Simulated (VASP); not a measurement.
**YTe under changes of volume**

One of the cells (28.656 Å³/atom); the others are scaled copies at fixed shape and fractional positions:

```
CELL_PARAMETERS angstrom
0.00000 3.06013 3.06013
3.06013 0.00000 3.06013
3.06013 3.06013 0.00000
ATOMIC_POSITIONS crystal
Te 0.00000 0.00000 0.00000
Y 0.50000 0.50000 0.50000
```

```yaml
Program: VASP 6.6.1
Functional: PBE
Potentials_or_basis: VASP PAW PBE potentials, release 64 (Te, Y_sv)
Cutoff: 520 eV
k_mesh: 8 × 8 × 8
Occupations: fermi-dirac, width 0.05 eV
Spin: no spin polarisation
```

| volume (Å³/atom) | energy over the lowest point (meV/atom) | pressure (GPa) |
| --- | --- | --- |
| 26.409 | 69.00 | 8.2 |
| 26.971 | 43.57 | 6.3 |
| 27.533 | 24.54 | 4.6 |
| 28.656 | ? | ? |
| 29.218 | 0.00 | 0.3 |
| 29.780 | 0.96 | -0.8 |

**Question.** What does the run at 28.656 Å³/atom give?

**Answer.** Energy over the lowest point 3.29 meV/atom; pressure 1.6 GPa.

Worked out: A Birch-Murnaghan fit of order 3 (a polynomial in V^(-2/3)) to the other rows has its minimum at 29.36 Å³/atom with B0 = V·E''(V) = 62 GPa and B' = 4.3. It gives 3.30 meV/atom at 28.656 Å³/atom, against the run's 3.29, and -dE/dV = 1.6 GPa, against 1.6.

Energies are extrapolated to zero smearing.

Cost: 6 timed runs behind this (PBE equation of state; inputs of 2 atoms) took 26 to 49 s of wall time each (median 30 s), on one MPI rank of Intel Xeon Platinum 8488C (Sapphire Rapids). Launch command: `mpirun -np 1 vasp_std > vasp.out`. The hosts were shared with other jobs, which can slow a run.
